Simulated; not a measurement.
A relaxation computed with an electronic-structure code, from input to last step.

```yaml
crystal:
  lattice:
    - [-2.05715, 2.05715, 3.383]
    - [2.05715, -2.05715, 3.383]
    - [2.05715, 2.05715, -3.383]
  atoms:
    - { symbol: Sr, position: [0.0, 0.0, 0.0] }
    - { symbol: C, position: [0.412, 0.412, 0.0] }
    - { symbol: C, position: [0.588, 0.588, 0.0] }
basis:
  ecutwfc: 500
kpoints:
  mp_grid: { grid: [10, 10, 10] }
hamiltonian:
  xc: r2scan
scf:
  occupations: { method: gaussian, width: 0.02 }
output:
  forces: true
  stress: true
  eigenvalues: true
relax:
  adjacent_minimum: "off"
  f_tol: 0.01
  max_steps: 40
```

```bash
dft run input.yaml --threads 1 --pin off --max-ram 2560MiB --backend cpu --events-out ev --progress --plain --runs-dir out
```

Method: DFT r2SCAN, scalar-relativistic, plane waves, PAW.

Of 5 frames 5 are shown, positions in Å and forces in eV/Å; the SCF threshold varies from step to step.

```xyz
3
Lattice="-2.0572 2.0572 3.3830 2.0572 -2.0572 3.3830 2.0572 2.0572 -3.3830" Properties=species:S:1:pos:R:3:forces:R:3 pbc="T T T" step=1 free_energy_over_end_meV_per_atom=57.38
Sr    0.0000    0.0000    0.0000    0.0000    0.0000    0.0000
C     0.0000    0.0000    2.7876    0.0000    0.0000   -5.9483
C     0.0000    0.0000    3.9784    0.0000    0.0000    5.9483
3
Lattice="-2.0572 2.0572 3.3830 2.0572 -2.0572 3.3830 2.0572 2.0572 -3.3830" Properties=species:S:1:pos:R:3:forces:R:3 pbc="T T T" step=2 free_energy_over_end_meV_per_atom=0.45
Sr    0.0000    0.0000    0.0000    0.0000    0.0000    0.0000
C     0.0000    0.0000    2.7597    0.0000    0.0000   -0.4686
C     0.0000    0.0000    4.0063    0.0000    0.0000    0.4686
3
Lattice="-2.0572 2.0572 3.3830 2.0572 -2.0572 3.3830 2.0572 2.0572 -3.3830" Properties=species:S:1:pos:R:3:forces:R:3 pbc="T T T" step=3 free_energy_over_end_meV_per_atom=0.01
Sr    0.0000    0.0000    0.0000    0.0000    0.0000    0.0000
C     0.0000    0.0000    2.7572    0.0000    0.0000   -0.0496
C     0.0000    0.0000    4.0088    0.0000    0.0000    0.0496
3
Lattice="-2.0572 2.0572 3.3830 2.0572 -2.0572 3.3830 2.0572 2.0572 -3.3830" Properties=species:S:1:pos:R:3:forces:R:3 pbc="T T T" step=4 free_energy_over_end_meV_per_atom=0.00
Sr    0.0000    0.0000    0.0000    0.0000    0.0000    0.0000
C     0.0000    0.0000    2.7567    0.0000    0.0000    0.0203
C     0.0000    0.0000    4.0093    0.0000    0.0000   -0.0203
3
Lattice="-2.0572 2.0572 3.3830 2.0572 -2.0572 3.3830 2.0572 2.0572 -3.3830" Properties=species:S:1:pos:R:3:forces:R:3 pbc="T T T" step=5 free_energy_over_end_meV_per_atom=0.00
Sr    0.0000    0.0000    0.0000    0.0000    0.0000    0.0000
C     0.0000    0.0000    2.7568    0.0000    0.0000   -0.0007
C     0.0000    0.0000    4.0092    0.0000    0.0000    0.0007
```

Time: 48 s on 1 thread of Intel(R) Xeon(R) Platinum 8488C (Sapphire Rapids), on a shared host, peak memory 0.64 GiB.